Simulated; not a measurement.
# SnS2: response to strain, part 2 of 2

Aim: deform SnS2 (equal xx and yy strain of +1 %) and compute stress, forces and field gradients with LAPW, PAW and all-electron datasets made for the crystal.

DFT PBEsol; a database cell (COD). «Crystal datasets» are all-electron PAW datasets made for this crystal. The steps go on from the part before.

## (5) Datasets made for this crystal

input.yaml

```yaml
crystal:
  lattice:
    - [3.6342833453, 0.0, 0.0]
    - [-1.8171416726, 3.1473817016, 0.0]
    - [0.0, 0.0, 5.494]
  atoms:
    - { symbol: Sn, position: [0.0, 0.0, 0.0] }
    - { symbol: S, position: [0.6666666667, 0.3333333333, 0.2639] }
    - { symbol: S, position: [0.3333333333, 0.6666666667, 0.7361] }
kpoints:
  mp_grid: { grid: [10, 10, 6] }
scf:
  occupations: { method: fermi_dirac, width: 0.01 }
hamiltonian:
  xc: pbesol
  pseudopotentials: { kind: all_electron, datasets: crystal }
output:
  forces: true
  stress: true
  eigenvalues: true
  efg: { contact_densities: true }
```

Command:

```console
dft run input.yaml --threads 1 --pin off --max-ram 6144MiB --backend cpu --events-out ev --progress --plain --runs-dir out
```

What it wrote:

```text
hamiltonian.pseudopotentials.datasets: crystal makes datasets for this crystal and solves the spheres of its atoms anew in each pass: cutoff 260.0 eV, the density's 1040.0 eV; for an error of 0.50 meV an atom under PBE, 1.5 meV for the cell; an energy difference from a run of another recipe may be off by several times the error for the cell, under r2SCAN by more, where some 0.1 meV an atom stays at smaller errors; S in spheres of 1.169 Å, 6 of its electrons in bands; Sn in spheres of 1.376 Å, 14 of its electrons in bands, 8 on its site; only band paths and densities of states list, in semicore columns, the levels of the semicore shells that are solved separately: 4s of Sn, 4p of Sn
Sn: output.efg is read without spin–orbit coupling, which moves field gradients at and beside such atoms by some per cent and up to a factor of two; PAW files take it under magnetization.noncollinear and magnetization.spin_orbit
Engine: dft
Pseudopotentials: kind: all_electron
Pseudopotential: Sn, paw, valence charge 22, recommended cutoff 260 eV (normal), Koelling and Harmon's equation, gaussian nucleus
Pseudopotential: S, paw, valence charge 6, recommended cutoff 260 eV (normal), Koelling and Harmon's equation, gaussian nucleus
Functional definition: PBEsol
  exchange = pbesol_x
  correlation = pbesol_c
Crystal: 3 atoms, lattice volume = 62.843 Å³
Basis set: ecut = 260 eV, 591 PW (Γ), exchange–correlation on 40×40×60 points (8 copies of the dense FFT grid, shifted against one another)
Bands: 17, of which v1, the nominal top of the filled ones, is band 13 counted from 1 (12 counted from 0)
Symmetry: 12 space group operations
Space group: P-3m1 (ITA 164), of the structure as read, at distance tolerance 4.0e-5 Å
k-points: 72 of 600
Non-local potential: Sn, projectors of the file, l = 0: 1, l = 1: 1, l = 2: 2
Non-local potential: S, projectors of the file, l = 0: 1, l = 1: 1, l = 2: 2
PAW form: soft (Blöchl's): semilocal exchange-correlation on the pseudo side does not see the compensation charge
PAW one-centre angular grid: Sn, 590 points (default); XC on its mesh's 1863 points in the sphere
PAW one-centre angular grid: S, 110 points (default); XC on its mesh's 1935 points in the sphere
Initial density: superposition of atomic densities (neutral atoms: chi_scale 0, normalization atom)
Initial wavefunctions: pseudopotential atomic-orbital guess
Functional: x = pbesol(κ = 0.804, μ = 0.12345679012345678), c = pbesol(β = 0.046)
iter 1 solved again at ethr=4.98e-3 eV; its pass at ethr=1.00e-1 eV (dr2=1.29e0 eV) is discarded
SCF iter   1: F=—  HF=-189707.644825 eV  |F-HF|=—  |Δ(HF+E_count)|=         —  Δρ=3.90e-2  dr2=1.40e0  ethr=4.98e-3  ⟨swp⟩=3.7  Hψ=6513  notcnv=0
preconditioner: auto → Resta (q_TF=auto, 2.355 Å⁻¹)  ε∞=3.3  [insulator: Δε(μ)=1.384 eV  Ē_g=15.743 eV  σ=0.010 eV  W_gap=1.00  n_scr=22 (ndim 8)  ℏωp=23.9 eV  f_vac=0.000  D(μ)=0.00/eV (n_scr^D=0)  ε∞_Penn≈3.3]
SCF iter   2: F=—  HF=-189707.314013 eV  |F-HF|=—  |Δ(HF+E_count)|=   3.31e-1  Δρ=1.76e-2  dr2=1.98e-1  ethr=4.98e-3  ⟨swp⟩=3.1  Hψ=2688  notcnv=0  defer=2
iter 3 solved again at ethr=5.56e-5 eV; its pass at ethr=7.60e-4 eV (dr2=1.44e-2 eV) is discarded
SCF iter   3: F=—  HF=-189707.276918 eV  |F-HF|=—  |Δ(HF+E_count)|=   3.71e-2  Δρ=5.35e-3  dr2=1.43e-2  ethr=5.56e-5  ⟨swp⟩=3.2  Hψ=5916  notcnv=0  defer=28
SCF iter   4: F=—  HF=-189707.275655 eV  |F-HF|=—  |Δ(HF+E_count)|=   1.26e-3  Δρ=1.31e-3  dr2=8.12e-4  ethr=5.48e-5  ⟨swp⟩=3.4  Hψ=3068  notcnv=0  defer=22
SCF iter   5: F=—  HF=-189707.276886 eV  |F-HF|=—  |Δ(HF+E_count)|=   1.23e-3  Δρ=3.68e-4  dr2=8.52e-5  ethr=3.12e-6  ⟨swp⟩=3.3  Hψ=3130  notcnv=0  defer=20
SCF iter   6: F=—  HF=-189707.276937 eV  |F-HF|=—  |Δ(HF+E_count)|=   5.04e-5  Δρ=1.35e-4  dr2=1.15e-5  ethr=3.28e-7  ⟨swp⟩=3.1  Hψ=2626  notcnv=0  defer=6
SCF iter   7: F=—  HF=-189707.276954 eV  |F-HF|=—  |Δ(HF+E_count)|=   1.71e-5  Δρ=2.44e-5  dr2=5.53e-7  ethr=4.41e-8  ⟨swp⟩=3.1  Hψ=2769  notcnv=0  defer=6
SCF iter   8: F=-189707.276954 eV  HF=-189707.276954 eV  |F-HF|=6.00e-8  |Δ(HF+E_count)|=   3.82e-7  Δρ=9.71e-6  dr2=8.86e-8  ethr=2.13e-9  ⟨swp⟩=3.1  Hψ=2584  notcnv=0  defer=5
SCF 1 converged in 8 iterations: F = -189707.276951 eV  dr2 = 8.86e-8
  Residual-converged pass: ⟨swp⟩=3.4  Hψ=3111  notcnv=0  max |occ|·‖R‖ = 6.4e-6 eV (tolerance 6.5e-6 eV)  dr2=8.89e-8  dr2_onsite=3.50e-8  max |Δocc| = 0.0e0
SCF converged after 8 iterations
Free energy (F): -189707.276951 eV
Harris-Foulkes:  -189707.276951 eV  (|F-HF|=6.00e-8)
Internal energy: -189707.276951 eV  (E = F + TS)
E sigma→0 (E₀):  -189707.276951 eV
Past the cutoff: the bands carry plane waves up to 1.75 times it, of which those up to 1.5 times it add -0.000172 eV an atom, each by itself; the spheres take 0.000212 eV an atom off the energy for waves past 1.75 times it
By the cutoff:   a pressure is off by up to 0.006 GPa (1.2 times the spheres' own share and the shells' term, over an atom's volume, and 0.004 GPa: a bound that held against runs at twice the plane waves)
Past the cutoffs: a stress includes 0.0012 GPa for waves and charges beyond them, in addition to the slope of what the spheres take
In the spheres:  the bands' charges fall short by 3.1e-7 e at most (sound up to 1e-3), those of shells solved beside the bands by 1.7e-8 e (sound up to 5e-4)
Fermi energy:    10.222144 eV
--- Per-component energies (eV) ---
  The terms above E_closure are by the made datasets' own strengths, without shells solved beside the bands.
--- Forces (eV/Å), atoms counted from 1 ---
  atom   1  Sn    -0.00000000     0.00000000     0.00000000
  atom   2  S     -0.00000000    -0.00000000     0.20263315
  atom   3  S      0.00000000     0.00000000    -0.20263315
  max |Σ_I F_I| component: 8.33e-17 eV/Å
--- Stress (GPa, compression-positive) ---
        2.969521       0.000000      -0.000000
        0.000000       2.969521      -0.000000
       -0.000000      -0.000000       4.345448
  P = ⅓ Tr σ = 3.4282 GPa (34.282 kbar)
  It holds what live shells' own plane waves past their cutoff add
--- PAW observables at the nuclei: V_zz in 10²¹ V/m², potentials from the cell's mean, atoms counted from 1 ---
  atom   1  Sn V_zz =    +1.296385   η = 0.0000   by run symmetry: allowed
            electrostatic potential = -8168.664007 V   contact ρ = 1234423.163486 e/Å³
  atom   2  S  V_zz =    -4.735053   η = 0.0000   by run symmetry: allowed
            electrostatic potential = -1633.722407 V   contact ρ = 19722.892130 e/Å³
  atom   3  S  V_zz =    -4.735053   η = 0.0000   by run symmetry: allowed
            electrostatic potential = -1633.722407 V   contact ρ = 19722.892130 e/Å³
--- Band table (eV; the first three rows and the last of 72) ---
  k-point 0: bands = ["-11.5597", "-11.5597", "-11.5116", "-11.4804", "-11.4804", "-4.7703", "-2.3492", "3.3487", "8.6367", "8.6367", "8.8166", "8.8166", "9.7664", "11.2390", "12.7527"]
  k-point 1: bands = ["-11.5597", "-11.5597", "-11.5114", "-11.4804", "-11.4804", "-4.7027", "-2.5198", "3.6791", "8.5650", "8.5650", "8.9151", "8.9151", "9.0280", "11.7699", "12.8019"]
  k-point 2: bands = ["-11.5597", "-11.5597", "-11.5111", "-11.4805", "-11.4805", "-4.5385", "-2.8700", "4.4762", "7.8409", "8.4885", "8.4885", "9.0467", "9.0467", "12.4036", "12.8946"]
  k-point 71: bands = ["-11.6028", "-11.5734", "-11.4874", "-11.4725", "-11.4515", "-2.2120", "-1.9719", "2.1212", "4.7535", "5.0008", "5.6504", "9.2143", "9.2531", "12.6269", "14.5832"]
```

Run time: 13 s. Hardware: 1 thread of Arm Neoverse V2, shared host; peak memory 0.64 GiB.

Read from it: pressure 3.43 GPa; gap on the k mesh 0.92 eV; largest force 0.203 eV/Å; Vzz Sn1 1.30 (η = 0.00), S2 -4.74 (η = 0.00) (10²¹ V/m²).

## (6) Side by side

Stress (GPa, compression positive):

| method | xx | yy | zz | yz | xz | xy |
| --- | --- | --- | --- | --- | --- | --- |
| LAPW | 2.97 | 2.97 | 4.35 | 0.00 | 0.00 | 0.00 |
| PAW | 2.99 | 2.99 | 4.36 | 0.00 | 0.00 | 0.00 |
| crystal datasets | 2.97 | 2.97 | 4.35 | 0.00 | 0.00 | 0.00 |

Forces (eV/Å):

```csv
atom,LAPW x,LAPW y,LAPW z,PAW x,PAW y,PAW z,crystal datasets x,crystal datasets y,crystal datasets z
Sn1,0.000,0.000,0.000,0.000,0.000,0.000,0.000,0.000,0.000
S2,0.000,0.000,0.203,0.000,0.000,0.205,0.000,0.000,0.203
S3,0.000,0.000,-0.203,0.000,0.000,-0.205,0.000,0.000,-0.203
```

```
          method  pressure (GPa)  gap on the k mesh (eV)  largest force (eV/Å)  Vzz Sn1 (10²¹ V/m²)  Vzz S2 (10²¹ V/m²)  SCF cycles, all passes
            LAPW            3.43                    0.92                 0.203                    –                   –                       8
             PAW            3.44                    0.92                 0.205                 1.27               -4.75                       6
crystal datasets            3.43                    0.92                 0.203                 1.30               -4.74                       8
```

## (7) What came out

The summary covers parts 1 to 2.

| quantity | value |
| --- | --- |
| pressure | LAPW 3.43, PAW 3.44, crystal datasets 3.43 GPa |
| largest shear or deviatoric stress (LAPW) | 0.92 GPa |

What this shows: The largest part of the stress beyond the pressure is 0.92 GPa in size, in the zz component; the atoms are carried along and not relaxed. No run of the undeformed cell stands beside it, so the pressure holds what the given cell had before the change. PAW: stress within 0.01 GPa of LAPW, forces within 2 meV/Å. Crystal datasets: stress within 0.01 GPa of LAPW, forces within 1 meV/Å.
